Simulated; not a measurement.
**KAlH2CO5: Electric field gradients**

The cell is a computed structure from the Materials Project (it need not be an observed phase), taken as it stands.

Space group Cmcm (No. 63); a = 6.4608, b = 12.0013, c = 5.7220 Å.

| site | Wyckoff | site symmetry | x | y | z |
| --- | --- | --- | --- | --- | --- |
| K | 4c | m2m | 0.5000 | 0.8467 | 0.2500 |
| Al | 4a | 2/m.. | 0.0000 | 0.0000 | 0.0000 |
| H | 8g | ..m | 0.2811 | 0.9170 | 0.7500 |
| C | 4c | m2m | 0.5000 | 0.7122 | 0.7500 |
| O11 | 8g | ..m | 0.8039 | 0.9852 | 0.7500 |
| O15 | 8f | m.. | 0.5000 | 0.6584 | 0.9484 |
| O19 | 4c | m2m | 0.5000 | 0.8189 | 0.7500 |

One atom of each set is listed; the run and its k-mesh use a cell of 20 atoms with edges of 6.81, 6.81, 5.72 Å.

Computed with an electronic-structure code: DFT, PBE, plane waves and PAW, scalar-relativistic, 420 eV cutoff, Γ-centred 4×4×4 k-points, Fermi–Dirac smearing 0.02 eV.

C_Q = eQV_zz/h, which is 24.18 MHz for Q = 1 b and V_zz = 10²¹ V/m²; η = (V_xx − V_yy)/V_zz.

³⁹K: I = 3/2, Q = 60.30 mb; Al-27: I = 5/2, Q = 146.6 mb; ²H: I = 1, Q = 2.858 mb; O-17: I = 5/2, Q = -25.58 mb. Nuclear quadrupole moments: year-2017 set (Pyykkö).

**Question.** Which values are expected at the nuclei?

**Answer.** 

```
site  atoms                                                    first shell  V_zz (10²¹ V/m²)     η  C_Q (MHz)
   K      2                                             6 O at 2.82–2.88 Å              1.85  0.09       2.70
  Al      2                                                  6 O at 1.92 Å              0.83  0.91       2.96
   H      4                              1 O at 0.99 Å; also 1 O at 1.84 Å              3.49  0.04      0.241
   C      2                                             3 O at 1.28–1.31 Å              2.26  0.41          –
 O11      4              1 H at 0.99 Å, 2 Al at 1.92 Å; also 1 K at 2.82 Å             10.85  0.49      -6.71
 O15      4  1 C at 1.31 Å, 1 Al at 1.92 Å, angle 128°; also 1 K at 2.84 Å             12.58  0.62      -7.78
 O19      2               1 C at 1.28 Å; also 2 H at 1.84 Å, 2 K at 2.88 Å            -13.02  0.82       8.05
```

At H V_zz points along its bond to O (within 1°). At C V_zz stands upright on the plane through its three neighbours (within 1°). At O11 V_zz points along its shortest bond, to H (within 7°).

C has no stable isotope with a ground-state quadrupole moment in the table, so no C_Q is given.

The run behind this (20 atoms in its input) took 22 s of wall time on one thread of Intel Xeon Platinum 8375C (Ice Lake). The command was `dft run input.yaml --threads 1 --pin off --max-ram 2560MiB --backend cpu --events-out ev --progress --plain --runs-dir out`. The host was shared, so the time is rough. The program was a development build.
